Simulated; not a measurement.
**HgTe and its substituted relatives**

Computed with DFT PBE, scalar-relativistic, plane waves, PAW. (420 eV cutoff, 12×12×12 k-mesh, Gaussian smearing of 0.10 eV, no spin polarisation)

The relaxed crystal:

```yaml
crystal:
  lattice:
    - [0.00000, 3.32622, 3.32622]
    - [3.32622, 0.00000, 3.32622]
    - [3.32622, 3.32622, 0.00000]
  atoms:
    - { symbol: Hg, position: [0.00000, 0.00000, 0.00000] }
    - { symbol: Te, position: [0.25000, 0.25000, 0.25000] }
```

Each substitution replaces an element on all its sites; cell and atoms are then relaxed within the symmetry of the start. The crystals needn't be the stable forms of their compositions. Mesh and smearing follow each crystal's size and gap, and all runs are without spin polarisation. Gaps are Kohn–Sham gaps over the whole zone.

Energies of formation count from the elements' standard states in the same functional (gases as molecules, bromine and mercury as crystals, carbon as graphite, phosphorus as black phosphorus), at zero temperature and without zero-point motion.

A cell with an odd number of electrons and no spin polarisation is a metal by construction and may be lower with spin. Spin-orbit coupling is left out, which matters for the bands and energies of heavy elements.

Question: Rank these by volume per atom, smallest first.
A. CdTe (Hg→Cd)
B. HgS (Te→S)
C. ZnO (Hg→Zn, Te→O)
D. ZnSe (Hg→Zn, Te→Se)
E. HgTe (the start)
F. HgI (Te→I)
G. ZnS (Hg→Zn, Te→S)

Answer: C (12.31 Å³), G (20.18 Å³), D (23.56 Å³), B (26.90 Å³), A (36.28 Å³), E (36.80 Å³), F (48.85 Å³).

Question: Rank them by formation energy in this structure, most negative first.
A. ZnS (Hg→Zn, Te→S)
B. HgI (Te→I)
C. ZnO (Hg→Zn, Te→O)
D. CdTe (Hg→Cd)
E. ZnSe (Hg→Zn, Te→Se)
F. HgS (Te→S)
G. HgTe (the start)

Answer: C (-1.417 eV/atom), A (-0.822 eV/atom), E (-0.713 eV/atom), D (-0.464 eV/atom), G (-0.175 eV/atom), F (-0.155 eV/atom), B (-0.013 eV/atom).

Timing: 19 of the runs behind this took 4.9 to 89 s of wall time each (median 12 s), on 1 to 10 threads of Arm Neoverse N1 or Intel Xeon Platinum 8259CL (Skylake/Cascade Lake), where recorded. Launch command of the longest: `dft run input.yaml --threads 1 --pin off --max-ram 1331MiB --backend cpu --events-out ev --progress --plain --runs-dir out`. Some hosts were shared with other jobs. The program was a development build.
